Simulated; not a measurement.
**Ti2Sn: properties at the relaxed cell**

An exercise on one series of results from a longer session: the logs are not shown, and one member is left open.

Program: an electronic-structure code. Level of theory: DFT PBEsol, scalar-relativistic, plane waves, PAW. These are calculated values, not measurements.

### The structure to begin with

Symmetry: P6_3/mmc, No. 194, hexagonal system. Conventional cell: a = 4.693 Å, b = 4.693 Å, c = 5.565 Å, α = 90.00°, β = 90.00°, γ = 120.00°. Around Ti (site symmetry -6m2) lie 5 Sn at 2.71 to 2.78 Å and 6 Ti at 3.05 Å. Ti (site symmetry -3m) is surrounded by 8 Ti at 2.78 to 3.05 Å and 6 Sn at 3.05 Å. Around Sn (site symmetry -6m2) lie 11 Ti at 2.71 to 3.05 Å.

Coordinates:

```
CELL_PARAMETERS angstrom
4.69311 0.00000 0.00000
-2.34655 4.06435 0.00000
0.00000 0.00000 5.56542
ATOMIC_POSITIONS crystal
Ti 0.33333 0.66667 0.75000
Ti 0.66667 0.33333 0.25000
Ti 0.00000 0.00000 0.00000
Ti 0.00000 0.00000 0.50000
Sn 0.33333 0.66667 0.25000
Sn 0.66667 0.33333 0.75000
```

It is the result of an earlier relaxation at this level (volume 17.69 Å³/atom; gap on the mesh: none (metal)).

The first run:

input.yaml

```yaml
crystal:
  lattice:
    - [4.6456995034, 0.0, 0.0]
    - [-2.3228497517, 4.0232937883, 0.0]
    - [0.0, 0.0, 5.5092017506]
  atoms:
    - { symbol: Ti, position: [0.3333333333, 0.6666666667, 0.75] }
    - { symbol: Ti, position: [0.6666666667, 0.3333333333, 0.25] }
    - { symbol: Ti, position: [0.0, 0.0, 0.0] }
    - { symbol: Ti, position: [0.0, 0.0, 0.5] }
    - { symbol: Sn, position: [0.3333333333, 0.6666666667, 0.25] }
    - { symbol: Sn, position: [0.6666666667, 0.3333333333, 0.75] }
basis:
  ecutwfc: 420
kpoints:
  mp_grid: { grid: [12, 12, 6] }
hamiltonian:
  xc: pbesol
scf:
  occupations: { method: gaussian, width: 0.1 }
output:
  forces: true
  stress: true
  eigenvalues: true
relax:
  adjacent_minimum: "off"
  f_tol: 0.01
  max_steps: 30
  cell: { stress_tol: 0.1, fix: [volume] }
```

On the command line:

```
$ dft run input.yaml --threads 1 --pin off --max-ram 2560MiB --backend cpu --events-out ev --progress --plain --runs-dir out
```

Steps of the session up to this table: Point at V/V0 = 0.97; The cell scaled to 1.03 of its volume; Point at V/V0 = 0.94; The cell scaled to 1.06 of its volume; The cell scaled to 0.91 of its volume; Volume × 1.10; Volume × 0.88.

One table of the session follows, with a row left open; its other results are not shown here.

It belongs to the step «Energy against volume». 

```
volume (Å³/atom)  energy above the lowest point (meV/atom)  pressure (GPa)
          15.570                                     124.0           20.94
          16.101                                      65.8           14.40
          16.631                                      27.6            8.82
          17.162                                         ?               ?
          17.693                                       0.0            0.00
          18.224                                       6.0           -3.47
          18.754                                      22.6           -6.44
          19.462                                      58.7           -9.71
```

Estimate the missing values for volume (Å³/atom) = 17.162.

Worked estimate for «energy above the lowest point (meV/atom)». A straight line through the neighbours (16.631, 27.6) and (17.693, 0.0) gives 27.6 + (0.0 − 27.6) × (17.162 − 16.631) / (17.693 − 16.631) = 13.8; a parabola fitted to 4 rows on both sides gives 6.4.

**Answer.** energy above the lowest point (meV/atom): 6.5; pressure (GPa): 4.06. In «energy above the lowest point (meV/atom)» the line misses by +7.3 and the parabola by -0.1.

Wall time of the runs with 6 atoms in the input, where recorded: PBEsol fixed-volume relaxation (7 runs), 53 to 88 s each; PBEsol cell relaxation, 99 s. They ran on one thread of Arm Neoverse V1. This isn't a like-for-like benchmark. The hosts were shared, so the times are rough. The program was a development build.
